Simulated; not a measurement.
Set up this calculation, as the native input.

| Property | Result |
| --- | --- |
| Task | single point |
| Functional | PBE |
| Potentials or basis | all-electron LAPW, scalar-relativistic |
| Cutoff | 246 eV (chosen from the basis error) |
| Basis error allowed | 0.001 eV/atom |
| k mesh | 8 × 8 × 4 |
| Occupations | fermi-dirac, width 0.05 eV |
| Spin | no spin polarisation |

HfTe2:

```
CELL_PARAMETERS angstrom
3.99240 0.00000 0.00000
-1.99620 3.45752 0.00000
0.00000 0.00000 7.03236
ATOMIC_POSITIONS crystal
Hf 0.00000 0.00000 0.00000
Te 0.66667 0.33333 0.75270
Te 0.33333 0.66667 0.24730
```

The cell is a database's computed one.

One way to write it, as run:

input.yaml

```yaml
crystal:
  lattice:
    - [3.9924001523, 0.0, 0.0]
    - [-1.9962000762, 3.457519954, 0.0]
    - [0.0, 0.0, 7.03236271]
  atoms:
    - { symbol: Hf, position: [0.0, 0.0, 0.0] }
    - { symbol: Te, position: [0.6666666667, 0.3333333333, 0.75269935] }
    - { symbol: Te, position: [0.3333333333, 0.6666666667, 0.24730065] }
kpoints:
  mp_grid: { grid: [8, 8, 4] }
scf:
  occupations: { method: fermi_dirac, width: 0.05 }
hamiltonian:
  xc: pbe
  pseudopotentials: { kind: all_electron, lapw: { basis_error: 0.001 } }
output:
  forces: true
  stress: true
  eigenvalues: true
  populations: true
```

Potentials or basis: all-electron LAPW, scalar-relativistic.

Launch:

```console
$ dft run input.yaml --threads 2 --pin off --max-ram 5120MiB --backend cpu --events-out ev --progress --plain --runs-dir out
```

Results of the run:

- Pressure: 0.7 GPa
- Largest force: 0.223 eV/Å
- Band gap on the k mesh: none (metal or under the smearing width)
- Loewdin charges: Hf +0.47; Te -0.16 e

Caveat: the atomic charges don't sum to the cell's charge; this functional lacks dispersion, which binds the layers, so the pressure and a relaxed spacing across them are unreliable.

Wall time 20 s on 2 threads of Arm Neoverse V1 (shared host), peak memory 0.52 GiB.
